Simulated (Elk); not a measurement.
# Which element?

Cell vectors (Å):

```
-1.9797  1.9797  1.9797
 1.9797 -1.9797  1.9797
 1.9797  1.9797 -1.9797
```

```json
{"atom": "X", "a": "0.0000", "b": "0.0000", "c": "0.0000"}
```

All numbers below come from PBEsol, all-electron APW+lo in Elk 11.2.3 with local patches, scalar-relativistic. k mesh 10×10×10, Fermi-Dirac smearing of 0.054 eV, RKmax 7.5, momentum cutoff 8 bohr⁻¹.

Directional Compton profiles J(p) of the electrons in bands (cores left out) of a crystal in the impulse approximation, Kohn-Sham momentum density, no correlation correction, a cell; Cartesian axes as in the cell vectors.

- Directions: 100, 110, 111

| momentum (bohr⁻¹) | profile first (bohr) |
| --- | --- |
| 0 | 5.465 |
| 0.25 | 5.095 |
| 0.5 | 4.252 |
| 0.75 | 2.875 |
| 1 | 2.259 |
| 1.25 | 2.034 |
| 1.5 | 1.76 |
| 1.75 | 1.439 |
| 2 | 1.155 |
| 2.25 | 0.887 |
| 2.5 | 0.625 |
| 2.75 | 0.45 |
| 3 | 0.318 |
| 3.25 | 0.209 |
| 3.5 | 0.137 |
| 3.75 | 0.091 |
| 4 | 0.06 |

Task: All X atoms are one element. Which one was computed?

Result: Pb; the crystal is Pb (Im-3m, a database entry that needn't be its stable phase).

Known limits: no spin-orbit coupling on heavy atoms; this read-out of Elk was held against a second program or published values on a few crystals only; momentum cutoff trims the tails of tight shells; anisotropy of a metal carries mesh noise.

Timing: the Elk run behind this took 46 s of wall time on one thread of Arm Neoverse V2. Launch command: `OMP_NUM_THREADS=1 elk`. The host was shared with other jobs, which can slow a run.
